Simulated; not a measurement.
NaVSe₂ (R-3m): U = 2 eV on V d

Theory: DFT, PBE+U, PAW with the program's default frozen-core files, scalar-relativistic.

Command: `dft run input.yaml --threads 2 --pin off --max-ram 6144MiB --backend cpu --events-out ev --progress --plain --runs-dir out`

```yaml
crystal:
  lattice:
    - [1.8815272839, 1.0863002838, 6.7705448474]
    - [-1.8815272839, 1.0863002838, 6.7705448474]
    - [0.0, -2.1726005677, 6.7705448474]
  atoms:
    - { symbol: Na, position: [0.5, 0.5, 0.5] }
    - { symbol: V, position: [0.0, 0.0, 0.0], spin: 2.0 }
    - { symbol: Se, position: [0.2638869, 0.2638869, 0.2638869] }
    - { symbol: Se, position: [0.7361131, 0.7361131, 0.7361131] }
magnetization:
  spin_polarized: true
kpoints:
  mp_grid: { grid: [9, 9, 9] }
scf:
  occupations: { method: fermi_dirac, width: 0.05 }
hamiltonian:
  xc: pbe
  pseudopotentials: { kind: paw }
  hubbard: { sites: [{ species: V, l: d, u_eff: 2 }] }
output:
  forces: true
  stress: true
  eigenvalues: true
  hubbard: { sites: [{ species: V, l: d }] }
  populations: true
  write_density: true
  write_potential: true
  elf: true
  volumetric_format: npy
```

Output:

```
basis.fft_grid_basis auto: the FFT boxes are laid along the combinations [[1, -1, 0], [0, 1, 0], [0, -1, 1]] of the cell's own vectors, 3.763, 7.111 and 3.763 Å long. The dense box has 27×48×27 points. Along the cell's own vectors, as sized, it would have 48×48×48, 3.16 times as many. Of the 12 symmetry operations that the crystal satisfies within crystal.symmetry.tolerance (time reversal apart; o …
Na: projections on atomic orbitals take those of the free atom [He] 2s2 2p6 3s1, of charge +0.00 (hamiltonian.pseudopotentials.projection_atoms); the dataset's partial waves leave at most 1.8e-8 of an orbital's norm unspanned inside its sphere
V: projections on atomic orbitals take those of the free atom [Ne] 3s2 3p6 3d3 4s2, of charge +0.00 (hamiltonian.pseudopotentials.projection_atoms); the dataset's partial waves leave at most 5.8e-7 of an orbital's norm unspanned inside its sphere
Se: projections on atomic orbitals take those of the free atom [Ar] 3d10 4s2 4p4, of charge +0.00 (hamiltonian.pseudopotentials.projection_atoms); the dataset's partial waves leave at most 2.3e-6 of an orbital's norm unspanned inside its sphere
Engine: dft
Pseudopotentials: kind: paw
Pseudopotential: Na, paw, valence charge 9, recommended cutoff 420 eV (normal), Na.paw
Pseudopotential: V, paw, valence charge 13, recommended cutoff 420 eV (normal), V.paw
Pseudopotential: Se, paw, valence charge 16, recommended cutoff 420 eV (normal), Se.paw
Functional definition: PBE
  parameter kappa = 0.804
  parameter beta = 0.06672455060314922
  exchange = pbe_x(kappa = kappa, mu = beta*pi^2/3)
  correlation = pbe_c(beta = beta)
Crystal: 4 atoms, lattice volume = 83.030 Å³
Basis set: ecut = 420 eV, 1655 PW (Γ), FFT grids on a1−a2, a2, −a2+a3, exchange–correlation on 54×96×54 points (8 copies of the dense FFT grid, shifted against one another)
Bands: 34, of which v1, the nominal top of the filled ones, is band 27 counted from 1 (26 counted from 0)
Symmetry: 12 space group operations
Space group: R-3m (ITA 166), of the structure as read, at distance tolerance 4.4e-5 Å
Magnetic group: BNS 166.97 (UNI 1327), of the structure as read, at distance tolerance 4.4e-5 Å
k-points: 85 of 729
Non-local potential: Na, projectors of the file, l = 0: 3, l = 1: 2, l = 2: 1
Non-local potential: V, projectors of the file, l = 0: 3, l = 1: 2, l = 2: 3, l = 3: 1
Non-local potential: Se, projectors of the file, l = 0: 2, l = 1: 2, l = 2: 3, l = 3: 1
PAW form: soft (Blöchl's): semilocal exchange-correlation on the pseudo side does not see the compensation charge
PAW one-centre angular grid: Na, 110 points (default); XC on 64 Gauss nodes
PAW one-centre angular grid: V, 590 points (default); XC on 64 Gauss nodes
PAW one-centre angular grid: Se, 590 points (default); XC on 64 Gauss nodes
Initial density: superposition of atomic densities (chi_scale 0.1, normalization cell, long waves kept (reshape's long-wave potential 0.15 eV rms))
Starting moments: Σ|m| = 2 μB on 1 of 4 sites
Initial wavefunctions: pseudopotential atomic-orbital guess
Functional: x = pbe(κ = 0.804, μ = 0.2195149727645171), c = pbe(β = 0.06672455060314922)
SCF iter   1: F=—  HF=-15339.592709 eV  |F-HF|=—  |Δ(HF+E_count)|=         —  Δρ=5.34e-2 (↑5.34e-2 ↓2.99e-2)  dr2=5.36e0  dr2_m=3.22e-1  M=2.129 μB ∫|m|=3.059 μB  β_m=1.00  ethr=3.10e-3  ⟨swp⟩=5.5  Hψ=20084  notcnv=0  defer=9
[...]
  E_ewald      = -5336.474571
  E_smearing   = -0.000636  (= −TS)
  E_closure    = -0.000000  (closes the sum)
  Σ components = -15339.053075   (vs F -15339.053075, Δ=0.00e0)
--- Forces (eV/Å), atoms counted from 1 ---
  atom   1  Na     0.00000000    -0.00000000     0.00000000
  atom   2  V      0.00000000     0.00000000     0.00000000
  atom   3  Se    -0.04000959    -0.02309955    -0.19508810
  atom   4  Se     0.04000959     0.02309955     0.19508810
  max |Σ_I F_I| component: 2.78e-17 eV/Å
--- Stress (GPa, compression-positive) ---
        2.769141       0.449349       0.241012
        0.449349       2.250278       0.139148
        0.241036       0.139162       3.192792
  P = ⅓ Tr σ = 2.7374 GPa (27.374 kbar)
--- Band table (eV; the first three rows and the last of 410) ---
  k-point 0 ↑: bands = ["-56.6696", "-43.1606", "-38.3850", "-38.3842", "-38.3803", "-38.3801", "-38.3724", "-38.3722", "-38.3673", "-38.3663", "-38.3631", "-38.3629", "-30.6625", "-30.5043", "-30.3341", "-15.0857", "-15.0766", "-15.0733", "-4.9441", "-3.7583", "3.3857", "5.3299", "5.9946", "7.3547", "7.3781", "7.8395", "8.3968", "8.4276", "8.6900", "10.8978", "11.2895", "11.8062", "13.1445", "16.1559"]
  k-point 1 ↑: bands = ["-56.6694", "-43.1605", "-38.3849", "-38.3843", "-38.3802", "-38.3800", "-38.3725", "-38.3721", "-38.3673", "-38.3664", "-38.3630", "-38.3629", "-30.6633", "-30.5064", "-30.3339", "-15.0849", "-15.0798", "-15.0744", "-4.8377", "-3.7264", "3.5372", "5.1515", "5.9630", "6.9534", "7.2617", "7.8847", "7.9674", "8.1961", "9.0500", "10.4084", "11.1135", "12.4285", "13.9102", "15.8565"]
  k-point 2 ↑: bands = ["-56.6690", "-43.1601", "-38.3846", "-38.3844", "-38.3800", "-38.3799", "-38.3727", "-38.3720", "-38.3673", "-38.3664", "-38.3629", "-38.3627", "-30.6652", "-30.5119", "-30.3335", "-15.0885", "-15.0827", "-15.0767", "-4.5452", "-3.6471", "3.9447", "4.7340", "5.7722", "6.0232", "6.9799", "7.5580", "7.6782", "8.0949", "9.2537", "10.0488", "10.9510", "13.4163", "14.1849", "15.6493"]
  k-point 204 ↓: bands = ["-54.7033", "-43.1607", "-38.4011", "-38.4006", "-38.3977", "-38.3976", "-38.3856", "-38.3853", "-38.3792", "-38.3781", "-38.3736", "-38.3732", "-29.0979", "-28.5561", "-28.0276", "-15.1030", "-15.0841", "-15.0805", "-3.8502", "-3.6548", "3.9086", "4.6187", "5.9021", "6.4480", "6.4557", "6.8398", "9.9290", "11.2746", "11.3023", "11.9871", "12.2521", "13.7151", "13.9979", "14.9321"]
Occupation matrices written to <dir>
--- Löwdin populations: 4 sites ---
  site symbol       q [e]    m [muB]
     0     Na      8.3463     0.0044
     1      V     12.1010     2.2352
     2     Se     16.7004    -0.1321
     3     Se     16.7004    -0.1321
  spilling = 0.002812 (of n_electrons = 54.000000)
--- Occupation matrices: 1 shell (run DFT+U table (all-electron-ortho-atomic); ε = 1.79e-3) ---
  V1 d_3D: site group D3d (-3m)
  V1 d_3D up     Tr n = 2.8957  λ = 0.151 0.376 0.413 0.973 0.983  [xy 0.58 (T2g 0.98) Eg(1.00) | xz 0.58 (Eg 0.98) Eg(0.99) | yz 0.59 (Eg 0.98) Eg(1.00) | z2 0.99 (T2g 0.99) A1g(0.99) | x2-y2 0.59 (T2g 0.98) Eg(1.00)]
  V1 d_3D dn     Tr n = 0.7006  λ = 0.051 0.057 0.077 0.252 0.263  [z2 1.00 (T2g 1.00) A1g(1.00) | x2-y2 0.48 (T2g 1.00) Eg(1.00) | xy 0.49 (T2g 1.00) Eg(1.00) | xz 0.49 (Eg 1.00) Eg(1.00) | yz 0.48 (Eg 1.00) Eg(1.00)]
  Tr n, λ and their labels are of the run-group-symmetrised matrices; stabiliser: 4 of 24 elements of G0×{1,Θ} (closed), max defect 2.1e-15 at τ = 3.8e-4
```

occupations.tsv:

```
# site	symbol	l	channel	k	occupation	cluster	real_ylm_label	real_ylm_weight	cubic_label	cubic_weight	pseudocubic_irrep	site_irrep	w_site_irrep	cell_site_irrep	w_cell_site_irrep
# projection_atom_Na: [He] 2s2 2p6 3s1
# projection_atom_V: [Ne] 3s2 3p6 3d3 4s2
# projection_atom_Se: [Ar] 3d10 4s2 4p4
# site_irrep/w_site_irrep = the cluster's dominant irrep under the shell's site group (Mulliken, in the setting of the per-shell frame z, x; double-valued rows on a spinor block under rep=spin_orbital) and its weight, the cluster's purity; - without a site group
# cell_site_irrep/w_cell_site_irrep = the same under the site's group on the run's cell, the crystal's operations that keep its lattice, with its own per-shell comment where it differs; - as there, and where that group is no smaller or either group is refused
# basis = run DFT+U table (all-electron-ortho-atomic)
# labels = run-group-symmetrised matrices
# epsilon = 0.0017879 provisional = false under_converged = false
# stabiliser = 4/24 closed max_defect = 2.1089e-15 tolerance = 0.00037927
# site 1 V l=2_3D: orbit=1, site group D3d (-3m), |G|=12, z=[0.000000, -0.000000, 1.000000], x=[1.000000, 0.000000, 0.000000], rep=spin
1	V	2_3D	up	0	0.151081	0	xy	0.5830	xy	0.5830	T2g	Eg	0.9973	-	-
1	V	2_3D	up	1	0.376079	1	xz	0.5754	xz	0.5754	Eg	Eg	0.9898	-	-
1	V	2_3D	up	2	0.412699	2	yz	0.5875	yz	0.5875	Eg	Eg	1.0000	-	-
1	V	2_3D	up	3	0.972754	3	z2	0.9871	z2	0.9871	T2g	A1g	0.9871	-	-
1	V	2_3D	up	4	0.983127	4	x2-y2	0.5875	x2-y2	0.5875	T2g	Eg	1.0000	-	-
# Tr n = 2.895740
1	V	2_3D	dn	0	0.051447	0	z2	0.9991	z2	0.9991	T2g	A1g	0.9991	-	-
1	V	2_3D	dn	1	0.056575	1	x2-y2	0.4837	x2-y2	0.4837	T2g	Eg	1.0000	-	-
1	V	2_3D	dn	2	0.077265	2	xy	0.4860	xy	0.4860	T2g	Eg	0.9992	-	-
1	V	2_3D	dn	3	0.252376	3	xz	0.4865	xz	0.4865	Eg	Eg	0.9999	-	-
1	V	2_3D	dn	4	0.262951	4	yz	0.4837	yz	0.4837	Eg	Eg	1.0000	-	-
# Tr n = 0.700614
```

populations.tsv:

```
# site	symbol	l	j	q_up	q_dn
# orbitals = lowdin
# n_electrons = 54.000000
# spilling = 0.002812
# projection_atom_Na: [He] 2s2 2p6 3s1
# projection_atom_V: [Ne] 3s2 3p6 3d3 4s2
# projection_atom_Se: [Ar] 3d10 4s2 4p4
0	Na	0_2S	-	0.996467	0.996488
0	Na	0_3S	-	0.179865	0.175256
0	Na	1_2P	-	2.999031	2.999195
1	V	0_3S	-	0.996394	0.996578
1	V	0_4S	-	0.275508	0.235957
1	V	1_3P	-	2.998525	2.998530
1	V	2_3D	-	2.897675	0.701832
2	Se	0_4S	-	0.907950	0.908793
2	Se	1_4P	-	2.376285	2.507525
2	Se	2_3D	-	4.999949	4.999922
3	Se	0_4S	-	0.907950	0.908793
3	Se	1_4P	-	2.376285	2.507525
3	Se	2_3D	-	4.999949	4.999922
```

Site moments (μB): Na1 0.00, V2 1.91, Se3 -0.08, Se4 -0.08. Cell moment 2.00 μB.

The magnetic group in the log treats spin as a scalar label, without spin–orbit coupling.

In at least one run the program's final test of stability wasn't made or came to no verdict. The magnetic state is the one that this cell and start allow. It needn't be the compound's measured order, which may need a larger cell or be absent.

It took 9.9 min on 2 threads of AMD EPYC 7R43 64-Core Processor (Zen 3), on a shared host, peak memory 4.8 GiB.
